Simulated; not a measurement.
**GaN: from supercell energies to defect levels (Mg on the Ga site)**

Theory: DFT PBE, scalar-relativistic, plane waves, PAW. Settings: 420 eV cutoff, 2×2×2 k-mesh, shifted by half a step, Gaussian smearing of 0.01 eV, collinear spin in charge 0 alone.

Host crystal, relaxed:

```xyz
2
Lattice="0.0000 2.2742 2.2742 2.2742 0.0000 2.2742 2.2742 2.2742 0.0000" Properties=species:S:1:pos:R:3 pbc="T T T"
Ga    0.0000    0.0000    0.0000
N     1.1371    1.1371    1.1371
```

The Mg on the Ga site was set at (0.000, 0.000, 0.000) of the host cell, in a supercell of 32 sites (376 Å³), relaxed at fixed cell in each charge q, from a start with the atoms near it displaced at random. The host's Kohn–Sham gap is 1.54 eV and its static dielectric constant 11.0 (mean). For each charge: the supercell's free energy over the neutral one with q electrons exchanged at the valence band top, F(q) − F(0) + qE_v; the image-charge term; and the term that aligns the potential far from the defect with the host's.

| q | F(q) − F(0) + qE_v (eV) | image charge (eV) | alignment (eV) |
| --- | --- | --- | --- |
| 0 | 0.000 | 0.000 | 0.000 |
| -1 | -0.434 | 0.262 | 0.165 |

Task: Add the terms and find the levels between neighbouring charges, ε(q/q′) = [A(q′) − A(q)]/(q − q′), with and without the two corrections.

Result: A(q): 0.000 eV for 0, -0.007 eV for -1.
```
 level corrected (eV over E_v) uncorrected (eV)
(0/-1)                    -0.01             -0.43
```

As a check, a point charge in a simple cubic cell of this volume has q²αe²/(2εL) = 0.257 q² eV (e² = 14.40 eV Å, α = 2.837, L = 7.22 Å); the shape of the real cell can change it somewhat. The term grows as q², so it pushes donor levels down and acceptor levels up. The program doubts the alignment for q = -1, so levels beside it are uncertain by about that term.

Task: Which of these charges is lowest with the Fermi level at the valence band top, at mid-gap and at the conduction band bottom?

Result: The line A(q) + qE_F that lies lowest gives the charge: -1 at E_F = 0.00 eV, -1 at E_F = 0.77 eV, -1 at E_F = 1.54 eV. (0/-1) falls outside this Kohn–Sham gap, so the change of charge isn't reached within it; the real gap is usually wider and may hold a localised level, while a level that comes from a carrier in the host's bands only marks the band edge and moves with it. In charge 0 the cell has partly filled levels, from a carrier spread over the host's bands, a defect level that the small cell broadens into a band, or a degenerate defect level, so the levels beside it are doubtful. In charge 0 the extra carrier may sit in the host's bands, sampled away from their edge; a term of -0.01 eV would put the level beside it at that edge (it also undoes corrections that don't apply to a spread carrier) and isn't included above. Charges beyond those computed could lie lower near the band edges.

Task: The neutral defect forms at 1.25 eV with atoms taken from and returned to the elements. What are the formation energies at those three Fermi levels, and what share of sites would hold the defect at 1200 K with E_F at mid-gap, if the host still stood at that temperature?

Result: E_f = E_f(0) + A(q) + qE_F = 1.24, 0.47, -0.30 eV. In the dilute limit the share is exp(−E_f/k_BT) = exp(−0.473/0.1034) = 0.010, leaving out degeneracy and vibrational entropy. A negative value marks a Fermi level that can't be reached at these chemical potentials: the defect would form first and pull it back. Both elements stand at their elemental potentials, a limit that the host or competing compounds often put out of reach. The small cell and the narrow Kohn–Sham gap leave errors of tenths of an eV or more, which change the share by orders of magnitude.

This zinc-blende form isn't the usual stable structure of the compound.

Cost: 3 runs of about 14 core-minutes in all, on Intel Xeon Processor @ 2.70GHz (shared hosts).